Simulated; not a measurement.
## MgAl2S4: field gradients at two levels of theory

Cell: a computed structure from the Materials Project (it need not be an observed phase), taken as it stands.

Space group Pnma (No. 62); a = 12.5484, b = 7.2318, c = 5.9173 Å.

| site | Wyckoff | site symmetry | x | y | z |
| --- | --- | --- | --- | --- | --- |
| Mg | 4c | .m. | 0.7354 | 0.7500 | 0.0020 |
| Al5 | 4c | .m. | 0.9151 | 0.7500 | 0.5906 |
| Al9 | 4a | -1 | 0.0000 | 0.0000 | 0.0000 |
| S13 | 4c | .m. | 0.9161 | 0.7500 | 0.2140 |
| S17 | 4c | .m. | 0.5739 | 0.7500 | 0.7286 |
| S21 | 8d | 1 | 0.8422 | 0.9952 | 0.7606 |

One atom of each set is listed.

First run. All values are calculated (DFT, PBE, plane waves and PAW, scalar-relativistic, 420 eV cutoff, Γ-centred 3×4×5 k-points, Fermi–Dirac smearing 0.02 eV), not measured.

| site | V_zz (10²¹ V/m²) | η |
| --- | --- | --- |
| Mg | -0.15 | 0.76 |
| Al5 | 0.93 | 0.38 |
| Al9 | 0.54 | 0.97 |
| S13 | -5.43 | 0.91 |
| S17 | -0.80 | 0.33 |
| S21 | -3.94 | 0.41 |

Second run. The same atoms and settings, except that the functional is r2SCAN and the cutoff is 500 eV.

Q: Given the first result, estimate the second.

A: 

| site | V_zz | η | change of V_zz |
| --- | --- | --- | --- |
| Mg | -0.13 | 0.88 | +0.02 |
| Al5 | 0.93 | 0.39 | 0.00 |
| Al9 | -0.54 | 0.98 | – |
| S13 | -5.35 | 0.88 | +0.08 |
| S17 | -0.90 | 0.33 | -0.10 |
| S21 | -3.94 | 0.43 | 0.00 |

The largest change of V_zz along a kept axis is on S17, from -0.80 to -0.90. The whole tensor moves most on S21, by 0.20 along its most changed direction. In per cent, |V_zz| changes by 0 on Al, -1 to +12 on S (all sites that start above 0.5, bar those whose gradient vanishes or changes sign or whose main axis turns by over 40°). On Al9 the largest principal value lies along another axis in the second run, so the two V_zz can't be compared directly.

For the second run: With these PAW files V_zz is typically within 2 to 3 % of all-electron values, but misses above 10 % occur on Al.

Run times: of two timed runs behind this (inputs of 28 atoms), the shorter needed 74 s of wall time and the longer 2.1 min, on one thread of Intel Xeon Platinum 8488C (Sapphire Rapids). Launch command: `dft run input.yaml --threads 1 --pin off --max-ram 2560MiB --backend cpu --events-out ev --progress --plain --runs-dir out`. The hosts were shared with other jobs. The program was a development build.
